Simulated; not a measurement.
Runs of the program on PdRh. It takes space group R-3m (No. 166, trigonal). The conventional cell has a = 2.758 Å, b = 2.758 Å, c = 13.486 Å, α = 90.00°, β = 90.00°, γ = 120.00°. Around Pd (site symmetry -3m) lie 6 Rh at 2.75 Å and 6 Pd at 2.76 Å. Around Rh (site symmetry -3m) lie 6 Pd at 2.75 Å and 6 Rh at 2.76 Å. The cell comes from a database or a generator and needn't be the stable form of this composition.

```tsv
task	level	cell	cutoff (eV)	basis error allowed	gap on the mesh (eV)	pressure (GPa)	V0 of scaled cells (Å³/atom)	B0 (GPa)
single point	PBEsol	atoms moved at random, drawn with an rms of 0.05 Å	273	0.001 eV/atom	none	-11.6	-	-
equation of state	PBEsol	as given	-	0.0005 eV/atom	-	-	14.02	(b)
single point	PBEsol	as given	265	0.001 eV/atom	none	-11.7	-	-
equation of state	r2SCAN	as given	-	0.001 eV/atom	-	-	14.30	(a)
```

Alike in all rows: potentials or basis all-electron LAPW, scalar-relativistic; no spin polarisation; k mesh 11 × 11 × 11; smearing fermi-dirac 0.05 eV.

Estimate the missing entries.

(a) 231; (b) 248.

Caveats: the cell was scaled at fixed shape and fractional positions, which overstates the stiffness of a crystal with free parameters, most of all of layers and chains (some runs).

A k mesh can miss the band edges, and the runs leave out spin-orbit coupling on Pd, Rh.

A gap of «none» marks a metal or a gap under the smearing width.

Wall time of the runs with 2 atoms in the input: r2SCAN equation of state, 3.3 min on one thread of AMD EPYC 9R45 (Zen 5); PBEsol single point (2 runs), 48 s to 6.1 min each on one thread of AMD EPYC 7R43 (Zen 3); PBEsol equation of state, 5.7 min on one thread of AMD EPYC 7R43 (Zen 3). Each time covers all that its run computed. The hosts were shared, and the program was a development build.
